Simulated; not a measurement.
DMSO on a (111) slab of Ge (Fd-3m (No. 227)), 4 planes, outer planes Ge (top) and Ge (bottom), 1 a cell of 56.3 Å², relaxed and still whole (its atoms last):

```
CELL_PARAMETERS angstrom
8.06015 0.00000 0.00000
-4.03007 6.98029 0.00000
0.00000 0.00000 25.40498
ATOMIC_POSITIONS crystal
Ge 0.66667 0.33333 0.31490
Ge 0.66667 0.83333 0.31490
Ge 0.16667 0.33333 0.31490
Ge 0.16667 0.83333 0.31490
Ge 0.50000 0.50000 0.34728
Ge 0.50000 0.00000 0.34728
Ge 0.00000 0.50000 0.34728
Ge 0.00000 0.00000 0.34728
Ge 0.09920 0.69587 0.43190
Ge 0.06976 0.16990 0.43643
Ge 0.59845 0.69561 0.43451
Ge 0.59916 0.16493 0.43700
Ge 0.92377 0.83964 0.47490
Ge 0.93055 0.36130 0.47262
Ge 0.41575 0.83544 0.47648
Ge 0.42131 0.33964 0.45054
C 0.38285 0.52978 0.61770
S 0.53216 0.52332 0.56570
C 0.70953 0.50548 0.60484
O 0.41151 0.32378 0.54129
H 0.26329 0.53211 0.59779
H 0.46619 0.66237 0.64027
H 0.33150 0.40231 0.64261
H 0.63910 0.38361 0.63190
H 0.79992 0.48377 0.57646
H 0.79581 0.64140 0.62575
```

Level of theory: DFT PBE+D3(BJ), scalar-relativistic, plane waves, PAW. Cutoff 420 eV; k points 3×3×1 on the computed 26-atom cell (Γ-centred); Gaussian smearing, width 0.10 eV; no spin polarisation. A dipole correction removes the field between periodic images along c.

It binds with 0.80 eV a molecule against the clean slab and the free molecule (no zero-point or thermal terms); its shortest contact is O–Ge 2.31 Å. Take first-order desorption with no barrier to adsorption, no reaction on the face and an assumed prefactor of 10^13 s⁻¹.

Q: How long does a molecule stay at 400 K?

A: τ = ν⁻¹·exp(E/k_BT) with k_BT = 0.0345 eV: E/k_BT = 23.2, so τ ≈ 1×10^-3 s. At about one hit a site a second (10⁻⁶ mbar) the coverage is near τ × 1 s⁻¹, so a layer needs roughly 8×10^-4 mbar.

Q: Where does its peak lie in a desorption experiment heated at 5 K/s?

A: The peak obeys E/(k_B·T_p²) = (ν/β)·exp(−E/k_BT_p). Solving gives T_p ≈ 303 K (E/k_BT_p = 30.6). An error of 0.1 eV in E moves it by about 38 K, and larger molecules have larger prefactors, which lowers it.

Q: Is this physisorption or chemisorption?

A: The tightest contact, O–Ge 2.31 Å, is 1.24 times the sum of covalent radii, and deformation and lateral interaction add up to -0.12 eV; about 0.03 e cross the plane between them. It lies between the two: closer or more distorted than a van der Waals contact, longer than a covalent bond.

The clean reference is an ideal cut relaxed in this small cell. Real faces with dangling bonds reconstruct or are passivated, and a lower clean face would weaken the binding, shorten τ and lower T_p.

The molecule may also break up before it leaves, which wasn't tried.

Wall time of the runs, where recorded: PBE+D3(BJ) cell relaxation (2 atoms), 4.9 s; PBE+D3(BJ) single point (3 runs, 10 to 26 atoms), 3.7 to 15 s each; PBE+D3(BJ) relaxation (5 runs, 10 to 26 atoms), 34 s to 19 min each. They ran on 4 threads of various Arm Neoverse and Intel Xeon processors. Launch command of the longest: `dft run input.yaml --threads 4 --pin off --max-ram 10240MiB --backend cpu --events-out ev --progress --plain --runs-dir out`. Each time covers all that its run computed. The hosts were shared, so the times are rough. The program was a development build.
